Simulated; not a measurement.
A first try at a comparison of functionals at one structure of TiC, space group Fm-3m, using the DFT code, driven from Python.

Contents of `tic.xyz`:
```text
2
Lattice="0.0 2.1593 2.1593 2.1593 0.0 2.1593 2.1593 2.1593 0.0" Properties=species:S:1:pos:R:3 pbc="T T T"
Ti    0.00000000    0.00000000    0.00000000
C     2.15930000    2.15930000    2.15930000
```

Script `tic.py`:
```python
"""Functional comparison for TiC (totals differ with the potentials too)."""

import dft as az

crystal = az.Crystal.from_extxyz("tic.xyz")

model = crystal
model = model.basis(16 * az.Ha)
model = model.kpoints(13)
model = model.occupations(az.OccupationsMethod.COLD)

rows = []
for value in ["pbe", "blyp", "lda", "revpbe"]:
    data = model.functional(value).run(threads=1).report
    rows.append((value, data["free_energy_ev"] / len(data["lattice"]["sites"]), data["n_iterations"], data["n_kpoints"]))

print("  functional   F/atom (eV)    iterations      k-points")
for row in rows:
    print(f"{str(row[0]):>12s}  {row[1]:12.5f}  {row[2]:12d}  {row[3]:12d}")
```

Output of `python tic.py`:
```text
Traceback (most recent call last):
  File "tic.py", line 8, in <module>
    model = model.basis(16 * az.Ha)
            ^^^^^^^^^^^
AttributeError: 'Crystal' object has no attribute 'basis'
```

Why does it end like this?

The fault: settings are called on the crystal, without .calculation(). Mended:

```diff
--- before
+++ after
@@ -6,3 +6,3 @@
 
-model = crystal
+model = crystal.calculation()
 model = model.basis(16 * az.Ha)
```

With that change:

```console
$ python tic.py
  functional   F/atom (eV)    iterations      k-points
         pbe   -1376.13613             5            84
        blyp   -1379.64486             6            84
         lda   -1347.57577             5            84
      revpbe   -1378.13290             5            84
```

Caveats:
- BLYP can be off by several per cent in the lattices of metals, and by several GPa in the pressure at a fixed cell.
- Of the deposited cell: the entry's cell lengths or inner coordinates differ somewhat from later room-temperature determinations.
- The starting cell is as deposited in a crystallographic database; the results hold for this polymorph, which needn't be the stable one.
- Total energies of different functionals can't be compared; pressures, moments and gaps at this one structure can.
- Hardware and time: 3.7 s on 1 thread of Intel(R) Xeon(R) Processor @ 2.30GHz, with other jobs on the host, peak memory 0.47 GiB.
